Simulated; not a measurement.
# TiSi: energy along a strain

TiSi, Amm2, a = 3.799 Å, b = 3.613 Å, c = 4.279 Å (as given, not relaxed at this level: -1.9 GPa, forces to 0.04 eV/Å). The structure is a Materials Project entry; whether it is the stable form wasn't checked. The program: r2SCAN, PAW, 500 eV, Γ-centred 12×18×18 mesh on 2 atoms, Gaussian smearing 0.15 eV; no spin polarisation. Cell vectors (Å): 3.799 0.000 0.000; 0.000 1.807 2.139; 0.000 -1.807 2.139. The cell is strained by x per cent times the pattern (0 0 0 0 1 0) in the order xx yy zz yz xz xy (engineering shears), with fractional coordinates held. y is the free energy over the start, V0 = 14.684 Å³/atom. Symmetry makes y even in x.

```
x (%) y (meV/atom)
-2.00             ?
-1.00         -0.03
 0.00          0.00
 0.50         -0.01
 1.50         -0.06
 1.75         -0.08
```

Question: Fit y = c2 x² + c4 x⁴ to the other rows, get the stiffness along the pattern, and predict the missing energy.

Answer: Least squares on the rows shown. y = −0.03125 x² + 0.001750 x⁴. The clamped-ion stiffness p·C·p = 2 × -0.3125 eV × 160.2 / 14.684 Å³ = -6.8 GPa, which is C55 in these axes (second derivative at the start, which stands under stress). With a term in x⁶ added, the coefficient of x² becomes -0.03702, 18 % more, which shows how far this figure hangs on the form. At x = -2.00 the fit asked for gives -0.10 meV/atom. The run gave -0.10 meV/atom, the same to the digits shown.

Time and hardware: 5 of the runs behind this (r2SCAN single point; inputs of 2 atoms) took 88 s to 2 min of wall time each (median 2 min), on one thread of Arm Neoverse V2. Launch command: `dft run input.yaml --threads 1 --pin off --max-ram 2560MiB --backend cpu --events-out ev --progress --plain --runs-dir out`. The hosts were shared, and the program was a development build.
